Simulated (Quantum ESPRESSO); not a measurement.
A run of Quantum ESPRESSO 7.5 is set up as follows.

The input run.py:

```python
import numpy as np
from ase.calculators.espresso import Espresso, EspressoProfile
from ase.io import read

atoms = read('POSCAR')

input_data = {
    'control': {'calculation': 'scf', 'prefix': 'pwscf', 'outdir': './tmp', 'tprnfor': True, 'tstress': True, 'disk_io': 'nowf'},
    'system': {'ecutwfc': 55.0, 'ecutrho': 440.0, 'nbnd': 15, 'occupations': 'smearing', 'smearing': 'fd', 'degauss': 0.00367493},
    'electrons': {'conv_thr': 4e-10, 'electron_maxstep': 120, 'mixing_beta': 0.5},
}
pseudopotentials = {'Zr': 'Zr_pbe_v1.uspp.F.UPF', 'S': 's_pbe_v1.4.uspp.F.UPF'}
profile = EspressoProfile(command='pw.x', pseudo_dir='pseudo')
atoms.calc = Espresso(profile=profile, input_data=input_data, pseudopotentials=pseudopotentials, kpts=(9, 9, 9), koffset=(0, 0, 0))

print(f'energy {atoms.get_potential_energy():.8f} eV')
print('forces (eV/A)')
print(np.round(atoms.get_forces(), 6))
print('stress (eV/A^3, Voigt)')
print(np.round(atoms.get_stress(), 8))
print(f'Fermi level {atoms.calc.get_fermi_level():.4f} eV')
```

POSCAR

```
ZrS
1.0
    0.0000000000      2.6250000000      2.6250000000
    2.6250000000      0.0000000000      2.6250000000
    2.6250000000      2.6250000000      0.0000000000
Zr S
1 1
Direct
    0.0000000000      0.0000000000      0.0000000000
    0.5000000000      0.5000000000      0.5000000000
```

Potentials or basis: SSSP 1.3 efficiency PBE.

The run is started by

```console
$ OMP_NUM_THREADS=1 python run.py
```

What does it give for the pressure?

-1.8 GPa.

Estimate the band gap on the k mesh.

none (metal or under the smearing width).

The PBE single point behind this (2 atoms in its input) took 24 s of wall time on one thread of Arm Neoverse V1. The host was shared with other jobs, which can slow a run.
